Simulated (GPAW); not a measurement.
The system is MgSc.

```
Sc Mg
1.0
     3.59645    0.00000    0.00000
     0.00000    3.59645    0.00000
     0.00000    0.00000    3.59645
Sc Mg
1 1
Direct
  0.50000 0.50000 0.50000
  0.00000 0.00000 0.00000
```

The cell comes from a database or a generator and needn't be the stable form of this composition.

| Quantity | Value |
| --- | --- |
| Program | GPAW 26.7.0 |
| Task | single point |
| Functional | PBE |
| Potentials or basis | GPAW PAW data sets (gpaw-data 1.2.1) |
| Cutoff | 800 eV |
| Basis | pw |
| k mesh | 7 × 7 × 7 |
| Occupations | fermi-dirac, width 0.05 eV |
| Spin | no spin polarisation |

On this cell: pressure -0.1 GPa; largest force zero by symmetry; band gap on the k mesh none (metal or under the smearing width).

The same run follows on a disturbed copy (atoms moved at random, drawn with an rms of 0.05 Å):

```xyz
2
Lattice="3.5965 0.0000 0.0000 0.0000 3.5965 0.0000 0.0000 0.0000 3.5965" Properties=species:S:1:pos:R:3 pbc="T T T"
Sc    1.8203    1.7581    1.8226
Mg    0.0126    0.0211   -0.0119
```

What does the disturbed cell give?

The energy (extrapolated to zero smearing) moves by +5.0 meV/atom; pressure 0.0 GPa; largest force 0.277 eV/Å; band gap on the k mesh none (metal or under the smearing width).

Forces in eV/Å, atoms in the order of the input:
```
Sc  -0.037  0.236 -0.140
Mg   0.037 -0.236  0.140
```

Stress tensor (GPa, compression positive):
```
-0.01 -0.02  0.01
-0.02 -0.07 -0.07
 0.01 -0.07 -0.03
```

Run times: of two timed runs behind this (PBE single point; inputs of 2 atoms), the shorter took 35 s of wall time and the longer 4.4 min, on one thread of AMD EPYC (Zen 3). The hosts were shared with other jobs.
